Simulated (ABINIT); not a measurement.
Crystal: CsI.

```xyz
2
Lattice="4.5667 0.0000 0.0000 0.0000 4.5667 0.0000 0.0000 0.0000 4.5667" Properties=species:S:1:pos:R:3 pbc="T T T"
Cs    0.0000    0.0000    0.0000
I     2.2833    2.2833    2.2833
```

Base run:

| Quantity | Value |
| --- | --- |
| Program | ABINIT 10.8.3 (patched build) |
| Functional | AM05 |
| Potentials or basis | JTH PAW PBE v2.0 |
| Cutoff | 544 eV |
| k mesh | 6 × 6 × 6 |
| Occupations | fermi-dirac, width 0.05 eV |
| Spin | no spin polarisation |

Its results: band gap on the k mesh 3.87 eV, indirect (least direct gap 3.96 eV); pressure 0.2 GPa.

Problem. The run is repeated on the same cell with these changes: functional from AM05 to BP86. What comes out?

Solution. Band gap on the k mesh 3.86 eV, indirect (least direct gap 3.95 eV); pressure 0.7 GPa.

Caveats: the PAW data sets were made with another functional, which shifts forces and pressure a little; spin-orbit coupling is left out, which moves the levels of the heavy elements.

Wall-clock times with 2 atoms in the input: BP86 band structure, 35 s; AM05 band structure, 39 s. They ran on one thread of Arm Neoverse V1. Launch command: `abinit run.abi > log 2>&1`. Each time covers all that its run computed. The hosts were shared with other jobs, which can slow a run.
